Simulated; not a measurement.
# BaTiO3: the effect of functional

BaTiO3:

```
CELL_PARAMETERS angstrom
3.99980 0.00000 0.00000
0.00000 3.99980 0.00000
0.00000 0.00000 4.01800
ATOMIC_POSITIONS crystal
Ba 0.00000 0.00000 0.00000
Ti 0.50000 0.50000 0.49000
O 0.00000 0.50000 0.51700
O 0.50000 0.00000 0.51700
O 0.50000 0.50000 0.01900
```

Alike in all runs:

| Item | Value |
| --- | --- |
| Program | unnamed code |
| Task | band structure |
| Potentials or basis | all-electron LAPW, scalar-relativistic |
| Basis error allowed | 0.002 eV/atom |
| k mesh | 7 × 7 × 7 |
| Occupations | fermi-dirac, width 0.05 eV |
| Spin | no spin polarisation |

Question: One run gave: gap on the mesh 1.96 eV; pressure 6.7 GPa; largest force 0.30 eV/Å. Which functional did it use?
A. revPBE
B. PBEsol
C. r2SCAN
D. RPBE
E. BLYP

Answer: D.

| functional | cutoff | gap on the mesh (eV) | pressure (GPa) | largest force (eV/Å) |
| --- | --- | --- | --- | --- |
| LDA | 400 eV (chosen from the basis error) | 1.84 | -8.5 | 0.42 |
| PBEsol | 400 eV (chosen from the basis error) | 1.88 | -3.8 | 0.36 |
| RPBE | 399 eV (chosen from the basis error) | 1.96 | 6.7 | 0.30 |
| revPBE | 400 eV (chosen from the basis error) | 1.95 | 5.5 | 0.31 |
| BLYP | 400 eV (chosen from the basis error) | 1.95 | 8.1 | 0.24 |
| r2SCAN | 400 eV (chosen from the basis error) | 2.28 | -0.8 | 0.40 |

Caveats: spin-orbit coupling is left out, which moves the levels of the heavy elements; the mesh misses the band edges, which the band path finds closer together.

Runs at the PBE level aren't shown here.

Wall times with 5 atoms in the input: LDA band structure, 16 s; PBEsol band structure, 17 s; revPBE band structure, 18 s; RPBE band structure, 18 s; BLYP band structure, 19 s; r2SCAN band structure, 20 s. They ran on 4 threads of Intel Xeon 6975P-C (Granite Rapids). The times give a sense of scale, and aren't a controlled comparison. The hosts were shared with other jobs. The program was a development build.
